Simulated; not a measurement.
**TiP₂O₇: checking a database structure before trusting its electric field gradients**

The cell is a Materials Project structure (computed, not necessarily an observed phase).

Space group P2_1 (No. 4); a = 4.8463, b = 7.9965, c = 6.9876 Å, β = 106.01°.

```
site  Wyckoff  site symmetry       x       y       z
  Ti       2a              1  0.7863  0.5487  0.2702
  P3       2a              1  0.6096  0.8653  0.4946
  P4       2a              1  0.7622  0.2875  0.8896
  O7       2a              1  0.9746  0.7329  0.1693
  O8       2a              1  0.8422  0.3936  0.0754
  O9       2a              1  0.8486  0.9925  0.5452
 O10       2a              1  0.7196  0.6899  0.4803
 O11       2a              1  0.5799  0.3731  0.3659
 O12       2a              1  0.4300  0.6404  0.0973
 O13       2a              1  0.4174  0.9121  0.2770
```

One atom of each set is listed.

Level of theory: DFT, PBE, plane waves and PAW, scalar-relativistic, 420 eV cutoff, Γ-centred 5×3×4 k-points, Fermi–Dirac smearing 0.02 eV.

Question: Do the atoms and the cell lie near the calculated equilibrium?

Answer: Not quite. The largest force is 0.75 eV/Å, on atom 17 (O: 1 P at 1.51 Å, 1 Ti at 1.95 Å, angle 136°), and the pressure is 6.4 GPa. Relaxing the atoms is still advisable, since electric field gradients respond to shifts of a few hundredths of an ångström.

Run time: the run behind this (20 atoms in its input) took 1.7 min (wall time) on one thread of Arm Neoverse V1. Launch command: `dft run input.yaml --threads 1 --pin off --max-ram 2560MiB --backend cpu --events-out ev --progress --plain --runs-dir out`. The host was shared, so the time is rough. The program was a development build.
